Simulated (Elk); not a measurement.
## Core levels of NbW

```
Nb W
1.0
     1.61743   -2.27363    0.00000
     1.61743    2.27363    0.00000
     0.00000    0.00000    4.59849
Nb W
1 1
Direct
  0.00000 0.00000 0.00000
  0.50000 0.50000 0.50000
```

Atoms are numbered in the order listed.

The cell is the one relaxed in the Materials Project (mp-1220316), not relaxed further here; entries there can be hypothetical.

Spin polarisation is left out, and whether a magnetic state lies lower isn't shown here.

Method: DFT, PBE, all-electron APW+lo, Dirac cores, scalar-relativistic bands in Elk 11.2.3 with local patches.

Settings: a Γ-centred 11×11×6 k mesh, Fermi–Dirac smearing of 0.0272 eV, R·Kmax = 8 on the mean sphere radius, lmax = 10, no spin polarisation; no run of a second program bears this one out, and levels, gaps and moments can depend on Elk's basis and start.

Levels are Kohn–Sham eigenvalues in eV below the Fermi level. Cores are solved by the Dirac equation on point nuclei, without Breit or QED terms; the bands are scalar-relativistic. These are initial-state values: measured binding energies are usually larger (except deep s levels of the heaviest atoms), while splittings and shifts carry over better.

Nb1 (sphere radius 2.25 bohr, 38.31 e inside): 1s 18795.7, 2s 2625.0, 2p1/2 2408.6, 2p3/2 2312.8, 3s 434.47, 3p1/2 353.00, 3p3/2 337.48, 3d3/2 193.68, 3d5/2 190.79

**Question.** List the core levels of W2.

**Answer.** 1s 69395.6, 2s 11965.0, 2p1/2 11440.4, 2p3/2 10087.4, 3s 2751.4, 3p1/2 2518.0, 3p3/2 2225.4, 3d3/2 1833.12, 3d5/2 1769.50, 4s 563.29, 4p1/2 466.54, 4p3/2 398.74, 4d3/2 239.99, 4d5/2 227.50.

**Question.** What are the spin–orbit splittings of the core shells of Nb1?

**Answer.** 2p 95.8 eV, 3p 15.5 eV, 3d 2.9 eV.

The Elk run behind this (2 atoms in its input) took 2.2 min on one thread (processor not recorded).
